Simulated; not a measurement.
Something may be wrong with this calculation of CeP2Pd2.

The input input.yaml:

```yaml
crystal:
  lattice:
    - [-1.9852589472, 1.9852589472, 5.01595997]
    - [1.9852589472, -1.9852589472, 5.01595997]
    - [1.9852589472, 1.9852589472, -5.01595997]
  atoms:
    - { symbol: Ce, position: [0.0, 0.0, 0.0], spin: 1.0 }
    - { symbol: Pd, position: [0.25, 0.75, 0.5] }
    - { symbol: Pd, position: [0.75, 0.25, 0.5] }
    - { symbol: P, position: [0.61144297, 0.61144297, 0.0] }
    - { symbol: P, position: [0.38855703, 0.38855703, 0.0] }
hamiltonian:
  xc: pbesol
  pseudopotentials: { kind: paw }
magnetization:
  spin_polarized: true
kpoints:
  mp_grid: { grid: [8, 8, 8] }
scf:
  occupations: { method: fermi_dirac, width: 0.05 }
  max_iter: 100
output:
  forces: true
  stress: true
  eigenvalues: true
ENCUT: 0.3
```

Potentials or basis: built-in PAW.

Launch:

```bash
$ dft run input.yaml --threads 2 --pin off --max-ram 5632MiB --backend cpu --events-out ev --progress --plain --runs-dir out
```

Output:

```text
Error: YAML parse error: error: line 26 column 1: unknown field `ENCUT`, expected one of crystal, accuracy, basis, kpoints, hamiltonian, magnetization, projection, total_charge, correlation, batch, efield, external_charges, scf, relax, neb, saddle, md, ramp, phonons, dielectric, real_time, elastic, magnetic_configurations, gw, evaluate, workflow, output, checkpoint, execution
  --> <input>:26:1
   |
24 |   stress: true
25 |   eigenvalues: true
26 | ENCUT: 0.3
   | ^ unknown field `ENCUT`, expected one of crystal, accuracy, basis, kpoints, hamiltonian, magnetization, projection, total_charge, correlation, batch, efield, external_charges, scf, relax, neb, saddle, md, ramp, phonons, dielectric, real_time, elastic, magnetic_configurations, gw, evaluate, workflow, output, checkpoint, execution
```

Question: What happened, and what is wrong with the input?

Answer: The input was rejected before any iteration. The input holds a flaw that was put in on purpose: a keyword of another program (ENCUT = 0.3).
